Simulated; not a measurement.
The system is MgTe.

```
Te Mg
1.0
     4.52000    0.00000    0.00000
    -2.26000    3.91443    0.00000
     0.00000    0.00000    7.33000
Te Mg
2 2
Direct
  0.66667 0.33333 0.88500
  0.33333 0.66667 0.38500
  0.66667 0.33333 0.50000
  0.33333 0.66667 0.00000
```

Base run:

* Program: an electronic-structure code
* Functional: RPBE
* Potentials or basis: built-in PAW
* Cutoff: 420 eV (not typed: the program's choice for these potentials)
* k mesh: 7 × 7 × 4
* Occupations: fermi-dirac, width 0.05 eV
* Spin: no spin polarisation

Its results: band gap on the k mesh 2.75 eV, direct; pressure 3.7 GPa; largest force 0.238 eV/Å.

**Question.** After a change of settings the same cell gave: band gap on the k mesh 2.56 eV, direct; pressure 2.4 GPa; largest force 0.233 eV/Å. Which change was it?
A. functional from RPBE to revPBE
B. functional from RPBE to r2SCAN; cutoff from 420 eV (not typed: the program's choice for these potentials) to 500 eV (not typed: the program's choice for these potentials)
C. functional from RPBE to PBE; occupations from fermi-dirac, width 0.05 eV to gaussian, width 0.012 eV
D. functional from RPBE to BLYP

**Answer.** C.

Caveats: spin-orbit coupling is left out, which moves the levels of the heavy elements; the PAW data sets come from PBE, with cores solved anew for the run's functional, which leaves a small shift of forces and pressure (some runs); odd divisions of the mesh miss points on the zone boundary, where band edges often lie, so the gap on the mesh can be too wide (some runs).

Wall-clock times with 4 atoms in the input: PBE single point, 4.7 s; RPBE band structure, 23 s; BLYP band structure, 24 s; revPBE band structure, 35 s; r2SCAN band structure, 35 s. They ran on one thread of Intel Xeon at 2.3 GHz. The times give a sense of scale, and aren't a controlled comparison. The hosts were shared, so the times are rough. The program was a development build.
